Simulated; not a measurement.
## A series in volume scale on ScF3

Results calculated with an electronic-structure code, not measured. Free energy against uniform scaling of the volume at fixed shape and fractions; periodic cell, basis, potentials, k mesh and filling as listed.

The cell before it is scaled or strained (space group R32, No. 155):
```
cell vectors (Å)
   2.8334     1.6359     2.3393
  -2.8334     1.6359     2.3393
   0.0000    -3.2717     2.3393
atoms (fractions of the cell vectors)
Sc  0.00000  0.00000  0.00000
F   0.50000  0.27500  0.72500
F   0.72500  0.50000  0.27500
F   0.27500  0.72500  0.50000
```

Settings of every row: functional r2SCAN; dispersion none; potentials PAW; wave cutoff 557.83 eV; density cutoff 2231.3 eV; k mesh 4x4x4; k shift 0x0x0; occupations fixed; smearing width 0 eV; spin none.

Limits: minimum outside the range.

```csv
row,volume scale,V (Å³/atom),energy above lowest point (meV/atom)
1,0.88,14.313,0
2,0.92,14.963,68.6
3,0.96,15.614,143
4,1,16.264,221.5
5,1.04,16.915,302.6
6,1.08,17.565,?
7,1.12,18.216,468.5
```

Question: what energy above lowest point should row 6 give?

Worked fit of energy above lowest point. Take u = (V_r/V)^(2/3) − 1 with V_r = 15.939 Å³ an atom, which is twice the finite (Eulerian) strain; such expansions in the strain, on which the Birch-Murnaghan equation of state is built, carry the rest volume and the bulk modulus. The shown rows have u = 0.07437, 0.04303, 0.01383, -0.01337, -0.03885, -0.08517. Least squares give energy above lowest point = 181.86 − 2885.6 × u + 5788 × u² + 1804 × u³ meV/atom; a parabola predicts inner rows, each left out in turn, worse (root mean square 0.3 against 0.083 meV/atom). The rows lie off it by 0.0, 0.0, -0.1, 0.0, 0.0, 0.0. The withheld row has u = -0.06271, so the fit gives 181.86 − 2885.6 × (-0.06271) + 5788 × (-0.06271)² + 1804 × (-0.06271)³ = 385.1 meV/atom.

The calculation gave 385.2 meV/atom. The fit lies 0.1 meV/atom (0.021 % of the column's range) below it, one unit of the last digit.

Cost: 7 timed runs behind this (inputs of 4 atoms) took 3.4 to 4.9 s of wall time each (median 3.9 s), on one thread of Arm Neoverse V2. The hosts were shared with other jobs. The program was a development build.
